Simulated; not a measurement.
Crystal: YbS.

```
Yb S
1.0
     0.00000    2.83850    2.83850
     2.83850    0.00000    2.83850
     2.83850    2.83850    0.00000
Yb S
1 1
Direct
  0.50000 0.50000 0.50000
  0.00000 0.00000 0.00000
```

* Program: an electronic-structure code
* Task: relaxation of cell and atoms
* Functional: BLYP
* Dispersion: D3(BJ)
* Potentials or basis: built-in PAW
* Cutoff: 420 eV (not typed: the program's choice for these potentials)
* k mesh: 8 × 8 × 8
* Occupations: fermi-dirac, width 0.05 eV
* Spin: collinear spin, ferromagnetic start
* Starting moments: [1.0, 0.0] μB

At the start: volume 22.87 Å³/atom.

Where does the relaxation end?

It ends after 7 steps and the volume is 20.79 Å³/atom (-9.1 %); space group Fm-3m (No. 225, to 0.05 Å); moment 0.00 μB per cell.

Step by step:
| step | energy change (eV) | largest force (eV/Å) | volume (Å³) |
| --- | --- | --- | --- |
| 1 | 0.0000 | 0.0000 | 45.74 |
| 2 | -0.0554 | 0.0000 | 39.65 |
| 3 | -0.0754 | 0.0000 | 41.93 |
| 4 | -0.0761 | 0.0000 | 41.62 |
| 5 | -0.0752 | 0.0000 | 41.62 |
| 6 | -0.0752 | 0.0000 | 41.58 |
| 7 | -0.0752 | 0.0000 | 41.58 |

Final structure:
```
Yb S
1.0
     0.00000    2.74967    2.74967
     2.74967    0.00000    2.74967
     2.74967    2.74967    0.00000
Yb S
1 1
Direct
  0.50000 0.50000 0.50000
  0.00000 0.00000 0.00000
```

Caveat: the plane-wave basis is chosen anew once the cell has moved, so the energies of steps on either side of that aren't comparable; without U or exact exchange the f levels are misplaced, which can close gaps and shift moments and volumes; the PAW data sets come from PBE, with cores solved anew for the run's functional, which leaves a small shift of forces and pressure; the starting moments weren't kept.

The BLYP+D3(BJ) cell relaxation behind this (2 atoms in its input) needed 15 s (wall time) on 2 threads of Arm Neoverse V1, with a peak memory of 0.37 GiB. Command: `dft run input.yaml --threads 2 --pin off --max-ram 5632MiB --backend cpu --events-out ev --progress --plain --runs-dir out`. The host was shared with other jobs. The program was a development build.
